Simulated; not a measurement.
Runs of the program on EuZn2As2. The structure is trigonal, space group P-3m1 (No. 164). The conventional cell has a = 4.207 Å, b = 4.207 Å, c = 7.088 Å, α = 90.00°, β = 90.00°, γ = 120.00°. Eu (site symmetry -3m) has 6 As at 3.08 Å as nearest neighbours. As (site symmetry 3m) has 4 Zn at 2.53 to 2.59 Å as nearest neighbours. Zn (site symmetry 3m) is surrounded by 4 As at 2.53 to 2.59 Å. The cell is a database's computed one.

| task | level | cell | points for each segment of the path | gap on the mesh (eV) | pressure (GPa) | moment (μB) | relaxed volume (Å³/atom) |
| --- | --- | --- | --- | --- | --- | --- | --- |
| relaxation of cell and atoms | PBEsol+D4 | relaxed | - | none | 0.0 | 6.96 | 20.32 |
| band structure | LDA | as given | 14 | none | -4.8 | 6.95 | - |
| relaxation of cell and atoms | LDA | relaxed | - | - | 0.0 | 6.95 | (a) |
| relaxation of cell and atoms | PBEsol+D3(BJ) | relaxed | - | - | 0.0 | (b) | 19.86 |

Alike in all rows: potentials or basis built-in PAW; spin collinear, ferromagnetic start; k mesh 7 × 7 × 4; cutoff (eV) 420; smearing fermi-dirac 0.05 eV.

Problem. Fill in the values left out.

Solution. (a) 20.04; (b) 6.97.

Caveats: spin-orbit coupling is left out, which moves the levels of the heavy elements; a cell with one magnetic atom can't hold antiferromagnetic order, which such compounds often take; without U or exact exchange the f levels are misplaced, which can close gaps and shift moments and volumes; the PAW data sets come from PBE, with cores solved anew for the run's functional, which leaves a small shift of forces and pressure; the plane-wave basis is chosen anew once the cell has moved, so the energies of steps on either side of that aren't comparable (some runs); pairwise dispersion overbinds metals, which lowers pressure and volume (some runs).

A k mesh can miss the band edges, and the runs leave out spin-orbit coupling on As, Eu.

A gap of «none» marks a metal or a gap under the smearing width.

Runs at the PBE level aren't shown here.

Wall-clock times with 5 atoms in the input: PBEsol+D3(BJ) cell relaxation, 19 s; PBEsol+D4 cell relaxation, 21 s; LDA band structure, 35 s; LDA cell relaxation, 61 s. They ran on 2 threads of AMD EPYC 9R45 (Zen 5) or Intel Xeon Platinum 8488C (Sapphire Rapids). Launch command: `dft run input.yaml --threads 2 --pin off --max-ram 5632MiB --backend cpu --events-out ev --progress --plain --runs-dir out`. This isn't a like-for-like benchmark. The hosts were shared, so the times are rough. The program was a development build.
